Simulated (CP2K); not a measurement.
MgBr2:

```xyz
3
Lattice="3.8100 0.0000 0.0000 -1.9050 3.2996 0.0000 0.0000 0.0000 6.2600" Properties=species:S:1:pos:R:3 pbc="T T T"
Br    1.9050    1.0999    4.6950
Br    0.0000    2.1997    1.5650
Mg    0.0000    0.0000    0.0000
```

Base run:

- Program: CP2K 2026.2
- Functional: PBE
- Potentials or basis: POTENTIAL_UZH Br GTH-PBE-q7, Mg GTH-PBE-q10; TZVP-MOLOPT-PBE-GTH basis
- Density cutoff: 19048 eV
- k mesh: 8 × 8 × 5
- Occupations: fermi-dirac, width 0.0259 eV
- Spin: no spin polarisation

Its results: band gap on the k mesh 4.12 eV, direct; pressure 1.7 GPa; largest force 0.098 eV/Å.

Task: The run is repeated on the same cell with these changes: functional from PBE to PBEsol; ngrids from 5 to 4. What comes out?

Result: Band gap on the k mesh 3.94 eV, direct; pressure 0.3 GPa; largest force 0.090 eV/Å.

Caveats: the cell's inner coordinates are idealised or old, which leaves forces on the atoms; this functional lacks dispersion, which binds the layers, so the pressure and a relaxed spacing across them are unreliable; the basis of atomic orbitals isn't converged, which shifts pressures, moduli and gaps; the potentials were made for another functional, which shifts forces and pressure (some runs).

Wall-clock times with 3 atoms in the input: PBE band structure, 49 s; PBEsol band structure, 72 s. They ran on one thread of Arm Neoverse N1. Launch command: `OMP_NUM_THREADS=1 cp2k.psmp -i mgbr2_bands.inp -o mgbr2_bands.out`. The times give a sense of scale, and aren't a controlled comparison. The hosts were shared with other jobs.
